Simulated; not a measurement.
# InAs (Imm2): further runs

The runs below take InAs through single point, with PBE.

Program: an electronic-structure code. These are calculated values, not measurements. Logs are shortened: lines on timing, memory, paths and dates and some standing lists are left out, and cuts for length are marked.

### 1 The cell of the first run

Symmetry: Imm2, No. 44, orthorhombic system. The conventional cell has a = 4.183 Å, b = 4.353 Å, c = 6.036 Å, α = 90.00°, β = 90.00°, γ = 90.00°. In (site symmetry mm2) is surrounded by 4 As at 2.58 to 2.65 Å. As (site symmetry mm2) is surrounded by 4 In at 2.58 to 2.65 Å.

### 2 Single point, PBE, 27.48 Å³/atom (strain_shear_xy = -0.04)

Input file input.yaml:

```yaml
crystal:
  lattice:
    - [-0.06036, 3.018, 3.018]
    - [3.018, -0.06036, 3.018]
    - [2.95764, 2.95764, 0.0]
  atoms:
    - { symbol: In, position: [0.0, 0.0, 0.0] }
    - { symbol: As, position: [0.75, 0.75, 0.75] }
kpoints:
  mp_grid: { grid: [8, 8, 8] }
scf:
  occupations: { method: fermi_dirac, width: 0.05 }
hamiltonian:
  xc: pbe
  pseudopotentials: { kind: all_electron, lapw: { basis_error: 0.001 } }
output:
  forces: true
  stress: true
  eigenvalues: true
```

Potentials or basis: all-electron LAPW, scalar-relativistic.

Started as:

```console
$ dft run input.yaml --threads 1 --pin off --max-ram 3072MiB --backend cpu --events-out ev --progress --plain --runs-dir out
```

The log of the run:

```text
Warning: RAYON_NUM_THREADS=1 ignored (pool sized by the plan → 1); use --threads N
LAPW: plane waves up to 8.764 Å⁻¹, error target 1.0e-3 eV per atom; small_component_spin mean_spin; As in spheres of 1.250 Å, 23 of its electrons in bands, Dirac shells []; In in spheres of 1.329 Å, 21 of its electrons in bands, Dirac shells [] (how accurate: hamiltonian.pseudopotentials.lapw.basis_error, Limitations)
Engine: dft, aarch64-unknown-linux-gnu
Pseudopotentials: kind: all_electron
Pseudopotential: In, LAPW, valence charge 21, lapw/all_electron/scalar/gaussian/In, Koelling and Harmon's equation, gaussian nucleus
Pseudopotential: As, LAPW, valence charge 23, lapw/all_electron/scalar/gaussian/As, Koelling and Harmon's equation, gaussian nucleus
Functional definition: PBE
  parameter kappa = 0.804
  parameter beta = 0.06672455060314922
  exchange = pbe_x(kappa = kappa, mu = beta*pi^2/3)
  correlation = pbe_c(beta = beta)
Crystal: 2 atoms, lattice volume = 54.956 Å³
Basis set: ecut = 292.636037082925 eV, 619 PW (Γ), exchange–correlation at level 2
Bands: 27, of which v1, the nominal top of the filled ones, is band 22 counted from 1 (21 counted from 0)
Symmetry: 4 space group operations
Space group: Imm2 (ITA 44), of the structure as read, at distance tolerance 3.8e-5 Å
k-points: 95 of 512 (time reversal used)
Non-local potential: In, projectors of the file, none
Non-local potential: As, projectors of the file, none
Initial density: superposition of atomic densities (chi_scale 0.1, normalization cell, long waves kept (reshape's long-wave potential 0.00 eV rms))
Initial wavefunctions: plane waves of lowest kinetic energy (no species holds an atomic orbital)
Functional: x = pbe(κ = 0.804, μ = 0.2195149727645171), c = pbe(β = 0.06672455060314922)
iter 1 solved again at ethr=2.04e-3 eV; its pass at ethr=1.00e-1 eV (dr2=8.97e-1 eV) is discarded
SCF iter   1: F=—  HF=-221570.584832 eV  |F-HF|=—  |Δ(HF+E_count)|=         —  Δρ=2.95e-2  dr2=8.98e-1  ethr=2.04e-3  ⟨swp⟩=2.0  Hψ=16281  notcnv=0
preconditioner: auto → none  [insulator: Δε(μ)=0.145 eV  Ē_g=15.132 eV  σ=0.050 eV  W_gap=0.61  n_scr=14 (ndim 8)  ℏωp=21.3 eV  f_vac=0.131  D(μ)=0.03/eV (n_scr^D=0)  ε∞_Penn≈3.0]
iter 2 solved again at ethr=9.93e-5 eV; its pass at ethr=2.04e-3 eV (dr2=4.37e-2 eV) is discarded
SCF iter   2: F=—  HF=-221570.326879 eV  |F-HF|=—  |Δ(HF+E_count)|=   2.58e-1  Δρ=9.34e-3  dr2=4.37e-2  ethr=9.93e-5  ⟨swp⟩=2.0  Hψ=13014  notcnv=0
SCF iter   3: F=—  HF=-221570.311146 eV  |F-HF|=—  |Δ(HF+E_count)|=         —  Δρ=4.74e-3  dr2=1.28e-2  ethr=9.93e-5  ⟨swp⟩=2.0  Hψ=7549  notcnv=0
the basis was enlarged: its passes take 152.8 KiB over the memory plan, 1 of 1 planned eigensolver slots
SCF iter   4: F=—  HF=-221570.311350 eV  |F-HF|=—  |Δ(HF+E_count)|=   2.04e-4  Δρ=1.83e-3  dr2=2.12e-3  ethr=2.92e-5  ⟨swp⟩=2.0  Hψ=7102  notcnv=0
SCF iter   5: F=—  HF=-221570.311236 eV  |F-HF|=—  |Δ(HF+E_count)|=   1.14e-4  Δρ=3.56e-4  dr2=8.93e-5  ethr=4.82e-6  ⟨swp⟩=2.0  Hψ=7144  notcnv=0
SCF iter   6: F=—  HF=-221570.311272 eV  |F-HF|=—  |Δ(HF+E_count)|=   3.60e-5  Δρ=6.28e-5  dr2=1.98e-6  ethr=2.03e-7  ⟨swp⟩=3.0  Hψ=7301  notcnv=0
SCF iter   7: F=-221570.311276 eV  HF=-221570.311276 eV  |F-HF|=1.41e-7  |Δ(HF+E_count)|=   4.18e-6  Δρ=1.04e-5  dr2=6.75e-8  ethr=4.49e-9  ⟨swp⟩=3.0  Hψ=7465  notcnv=0
SCF 1 converged in 7 iterations: F = -221570.311276 eV  dr2 = 6.75e-8
SCF converged after 7 iterations
Free energy (F): -221570.311276 eV
Harris-Foulkes:  -221570.311276 eV  (|F-HF|=1.41e-7)
Internal energy: -221570.310787 eV  (E = F + TS)
E sigma→0 (E₀):  -221570.311032 eV
Entropy (-TS):   -0.000489 eV (-0.244 meV/atom)
Fermi energy:    9.816767 eV
--- Per-component energies (eV) ---
  E_band       = -1912.203446
  E_kinetic    = 230887.996422
  E_xc         = -6636.114428
  E_electrostatic = -445822.192781  (all electrons and nuclei)
  E_smearing   = -0.000489  (= −TS)
  E_closure    = 0.000000  (closes the sum)
  E_atoms      = -221562.685075  (free atoms, spherical and without spin; not in F)
  Σ components = -221570.311276   (vs F -221570.311276, Δ=0.00e0)
  Basis errors (estimates in eV, not in F): energy 4.4e-4 per atom: plane waves 4.0e-4 (2.3e-4 summed), levels above the bands 3.2e-74, relativity 4.8e-8, radial functions 4.1e-5, core shells 6.1e-7; eigenvalues (radial functions only) 9.9e-7; not estimated: angular momenta, meshes, grids; target (lapw.basis_error) 1.0e-3; muffin-tin radii As 1.250 Å, In 1.329 Å
--- Forces (eV/Å), atoms counted from 1 ---
  atom   1  In     0.00000000    -0.00000000     0.36843833
  atom   2  As    -0.00000000     0.00000000    -0.36844981
  max |Σ_I F_I| component: 1.15e-5 eV/Å
--- Stress (GPa, compression-positive) ---
        4.463134       2.590664       0.000000
        2.590664       4.463134       0.000000
        0.000000       0.000000       4.440138
  P = ⅓ Tr σ = 4.4555 GPa (44.555 kbar)
--- Band table (eV; the first three rows and the last of 95) ---
  k-point 0: bands = ["-174.8158", "-118.1896", "-118.1879", "-118.1853", "-105.4579", "-63.9460", "-63.9443", "-63.9421", "-25.2340", "-25.2335", "-25.2335", "-25.2257", "-25.2254", "-4.6656", "-4.6582", "-4.6460", "-4.5276", "-4.5269", "-2.1524", "9.5337", "9.6985", "9.7715", "9.8097", "13.4214", "13.6972", "13.9356", "17.3078"]
  k-point 1: bands = ["-174.8158", "-118.1896", "-118.1879", "-118.1853", "-105.4579", "-63.9460", "-63.9443", "-63.9422", "-25.2340", "-25.2335", "-25.2334", "-25.2257", "-25.2254", "-4.6875", "-4.6510", "-4.6396", "-4.5278", "-4.5275", "-1.9823", "7.9127", "9.4965", "9.5464", "10.8283", "13.7266", "13.9422", "14.0795", "18.1564"]
  k-point 2: bands = ["-174.8158", "-118.1896", "-118.1879", "-118.1853", "-105.4579", "-63.9461", "-63.9443", "-63.9422", "-25.2340", "-25.2334", "-25.2334", "-25.2256", "-25.2254", "-4.7370", "-4.6354", "-4.6262", "-4.5270", "-4.5264", "-1.5150", "6.0829", "9.1069", "9.1277", "10.9334", "14.1987", "14.4796", "15.0241", "18.0676"]
  k-point 94: bands = ["-174.8158", "-118.1896", "-118.1879", "-118.1853", "-105.4579", "-63.9461", "-63.9444", "-63.9422", "-25.2340", "-25.2335", "-25.2329", "-25.2258", "-25.2249", "-4.8436", "-4.5866", "-4.5676", "-4.5581", "-4.5044", "-0.1280", "3.8986", "7.2510", "7.5863", "11.2221", "11.9100", "18.9675", "19.0623", "19.0924"]
```

Run time: 47 s. Hardware: 1 thread of Arm Neoverse V2, shared host; peak memory 0.46 GiB.

What came out:

```
Free energy            : -221570.3113 eV
Pressure               : 4.5 GPa
Largest force          : 0.368 eV/Å
Band gap on the k mesh : none (metal or under the smearing width)
```

### 3 Single point, PBE, 27.49 Å³/atom (strain_shear_xy = -0.02)

input.yaml: that of step 2 with these lines changed.

```diff
@@ -2,5 +2,5 @@
   lattice:
-    - [-0.06036, 3.018, 3.018]
-    - [3.018, -0.06036, 3.018]
-    - [2.95764, 2.95764, 0.0]
+    - [-0.03018, 3.018, 3.018]
+    - [3.018, -0.03018, 3.018]
+    - [2.98782, 2.98782, 0.0]
   atoms:
```

Potentials or basis: all-electron LAPW, scalar-relativistic.

Started as:

```console
$ dft run input.yaml --threads 1 --pin off --max-ram 3072MiB --backend cpu --events-out ev --progress --plain --runs-dir out
```

Run time: 45 s. Hardware: 1 thread of Arm Neoverse V2, shared host; peak memory 0.46 GiB.

It converged, with:

* Free energy: -221570.3251 eV
* Pressure: 4.3 GPa
* Largest force: 0.184 eV/Å
* Band gap on the k mesh: none (metal or under the smearing width)
